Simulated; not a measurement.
**MgO (Fm-3m): band structure**

Does MgO (Fm-3m) have a gap, and where are its band edges? Aim: a band structure, for MgO (Fm-3m), run from a script.

The COD entry's cell or inner coordinates are ideal or old and differ from later refinements, so a difference from it is no clean test against experiment.

Computed with an electronic-structure code through its Python package. Level of theory: DFT PBEsol, plane waves, PAW.

**Measured values to compare with.**

From “Electronic structure of alkaline earth and post-transition metal oxides”, 2009, arxiv:0908.1581, for a bulk crystal of MgO: band gap 7.83 eV.

How close the calculation comes is told below.

**1. The structure**

Symmetry: Fm-3m, No. 225, cubic system. Conventional cell: a = 4.217 Å, b = 4.217 Å, c = 4.217 Å, α = 90.00°, β = 90.00°, γ = 90.00°. Mg (site symmetry m-3m) is surrounded by 6 O at 2.11 Å. O (site symmetry m-3m) has 6 Mg at 2.11 Å as nearest neighbours.

mgo.xyz, read by the script:

```xyz
2
Lattice="0.0 2.1085 2.1085 2.1085 0.0 2.1085 2.1085 2.1085 0.0" Properties=species:S:1:pos:R:3 pbc="T T T"
Mg    0.00000000    0.00000000    0.00000000
O     2.10850000    2.10850000    2.10850000
```

**2. Script**

bands_mgo.py

```python
"""Band structure of MgO."""

from pathlib import Path
import argparse

import dft as az
import numpy as np

parser = argparse.ArgumentParser(description="Band structure of MgO.")
parser.add_argument("--max-scf", type=int, required=True, help="SCF control")
parser.add_argument("--extra-bands", type=int, required=True, help="SCF control")
parser.add_argument("--mesh", type=int, nargs=3, default=[10, 10, 10], help="k-point sampling")
parser.add_argument("--xc", default="PBEsol", help="exchange-correlation functional")
args = parser.parse_args()


def main() -> None:
    xtal = az.Crystal.from_extxyz("mgo.xyz")

    # high-symmetry points in fractions of the reciprocal vectors
    path = [
        ("K", (0.375, 0.375, 0.75)),
        ("G", (0.0, 0.0, 0.0)),
        ("L", (0.5, 0.5, 0.5)),
        ("W", (0.5, 0.25, 0.75)),
        ("X", (0.5, 0.0, 0.5)),
    ]
    base = (
        xtal.calculation()
        .scf(max_iterations=args.max_scf, extra_bands=args.extra_bands, self_checks="high")
        .kpoints(mesh=args.mesh)
        .mixing("broyden", preconditioner="resta")
        .functional(args.xc)
        .occupations(az.OccupationsMethod.FIXED)
        .band_structure([point for _, point in path], intervals=10)
        .scf(extra_bands=10)
        .populations()
    )
    def show(event):
        row = event["data"]
        if event["event"] == "scf_iter" and row.get("harris_foulkes_ev") is not None:
            print(f"  iteration {row['iter']:3d}  Harris-Foulkes {row['harris_foulkes_ev']:.5f} eV  residual {row['dr2_ev']:.2e}")


    done = base.session().plan().execute(on_event=show)
    summary = done.report

    print(f"free energy      {summary['free_energy_ev']:.5f} eV")
    print(f"per atom         {summary['free_energy_ev'] / len(done.lattice.sites):.5f} eV")
    print(f"SCF iterations   {summary['n_iterations']}  (converged: {summary['converged']})")

    files = Path(done.write_results("tables"))
    print((files / "populations.tsv").read_text())

    bands = done.band_structure()
    fermi = bands.fermi_energy_ev
    print(f"zero of the bands: {fermi:.3f} eV, the Fermi level found on the SCF mesh")
    for spin, channel in enumerate(bands.channels):
        print("channel", spin, "- computed levels within 8 eV of the Fermi level")
        for i, (label, _) in enumerate(path):
            levels = channel.eigenvalues_ev[i * 10] - fermi
            print(f"  {label:3s}", " ".join(f"{e:7.3f}" for e in levels if abs(e) < 8))


if __name__ == "__main__":
    main()
```

**3. The input behind the calls**

The engine receives this input:

```yaml
crystal:
  lattice:
    - [0.0, 2.1085, 2.1085]
    - [2.1085, 0.0, 2.1085]
    - [2.1085, 2.1085, 0.0]
  atoms:
    - { symbol: Mg, position: [0.0, 0.0, 0.0] }
    - { symbol: O, position: [0.5, 0.5, 0.5] }
kpoints:
  mp_grid:
    grid: [10, 10, 10]
  band_path:
    path:
      - [0.375, 0.375, 0.75]
      - [0.0, 0.0, 0.0]
      - [0.5, 0.5, 0.5]
      - [0.5, 0.25, 0.75]
      - [0.5, 0.0, 0.5]
    npoints: 10
hamiltonian:
  xc: pbesol
scf:
  max_iter: 100
  n_extra_bands: 10
  self_checks: high
  mixing:
    algorithm: broyden
    preconditioner: resta
  occupations:
    method: fixed
output:
  populations: true
```

**4. The run**

Command:

```
python bands_mgo.py --max-scf 100 --extra-bands 6
```

What it wrote:

```text
DeckWarning: basis.ecutwfc = 420 eV, auto-derived from the records' recommended cutoffs: set by Mg (normal level)
  iteration   1  Harris-Foulkes -2475.88100 eV  residual 3.12e-02
  iteration   2  Harris-Foulkes -2475.87170 eV  residual 8.96e-04
  iteration   3  Harris-Foulkes -2475.87141 eV  residual 8.35e-05
  iteration   4  Harris-Foulkes -2475.87140 eV  residual 2.93e-06
  iteration   5  Harris-Foulkes -2475.87140 eV  residual 3.97e-08
free energy      -2475.87140 eV
per atom         -1237.93570 eV
SCF iterations   5  (converged: True)
# site	symbol	l	j	q
# orbitals = lowdin
# n_electrons = 16.000000
# spilling = 0.009484
0	Mg	0_2S	-	1.995830
0	Mg	0_3S	-	0.478184
0	Mg	1_2P	-	5.999749
1	O	0_2S	-	1.848419
1	O	1_2P	-	5.526081

zero of the bands: 7.970 eV, the Fermi level found on the SCF mesh
channel 0 - computed levels within 8 eV of the Fermi level
  K    -3.510  -2.730  -1.147
  G     0.000   0.000   0.000   4.601
  L    -4.656  -0.654  -0.654   7.729
  W    -2.971  -2.971  -1.784
  X    -4.099  -1.352  -1.352
```

(Warnings from the package without file and line.)

Run time: 2.1 s. Hardware: 1 thread of Arm Neoverse V1, shared host; peak memory 0.32 GiB.

Lines on the test bed's own set-up are left out of the output.

**5. The run's own record**

From the engine's report, whether the script printed it or not:

```csv
item,value
SCF cycles in all,5
k-points solved,47
plane waves,339
bands,18
valence electrons,16
free energy (eV),-2475.87140
Fermi level (eV),7.970
"lowest empty less highest filled level on the mesh, by band count (eV)",4.601
```

**6. Bands along the path**

The run's results hold a band table, bands.tsv.

From bands.tsv, the levels nearest the gap at the path's corners, in eV from the valence-band top:

| point | band 5 | band 6 | band 7 | band 8 | band 9 | band 10 | band 11 | band 12 |
| --- | --- | --- | --- | --- | --- | --- | --- | --- |
| K | -15.58 | -3.51 | -2.73 | -1.15 | 9.93 | 11.64 | 12.36 | 17.96 |
| Γ | -17.18 | 0.00 | 0.00 | 0.00 | 4.60 | 15.66 | 15.66 | 15.66 |
| L | -15.84 | -4.66 | -0.65 | -0.65 | 7.73 | 12.46 | 16.16 | 16.16 |
| W | -15.55 | -2.97 | -2.97 | -1.78 | 11.48 | 11.48 | 12.03 | 15.36 |
| X | -15.61 | -4.10 | -1.35 | -1.35 | 8.95 | 9.83 | 12.93 | 18.79 |

Highest filled and lowest empty level along the path:

```
distance (1/Å)  highest filled (eV)  lowest empty (eV)
          0.00                -1.15               9.93
          0.63                -0.55               8.85
          1.26                -0.07               5.51
          1.84                -0.07               5.23
          2.35                -0.44               7.35
          2.87                -0.65               7.73
          3.29                -0.86               8.98
          3.71                -1.54              11.03
          4.07                -1.74              10.84
          4.37                -1.51               9.55
          4.67                -1.35               8.95
```

**7. What came out**

| quantity | value |
| --- | --- |
| free energy | -2475.8714 eV (-1237.9357 eV/atom) |
| gap on the path | 4.60 eV, direct |
| valence top / conduction bottom | at Γ / at Γ |

In words: The path gives a gap of 4.60 eV, direct (valence top at Γ, conduction bottom at Γ); points off the path could narrow it. Measured gap of MgO: 7.83 eV (quoted in “Electronic structure of alkaline earth and post-transition metal oxides”, 2009, arxiv:0908.1581). This calculation gives 4.60 eV (-41.2 %). Semilocal functionals underestimate gaps, which is the main cause of such a shortfall; excitons and temperature, left out, lower measured gaps and so can't explain it. Of the deposited cell: the entry's cell lengths or inner coordinates differ somewhat from later room-temperature determinations. Levels are Kohn-Sham eigenvalues on this mesh.
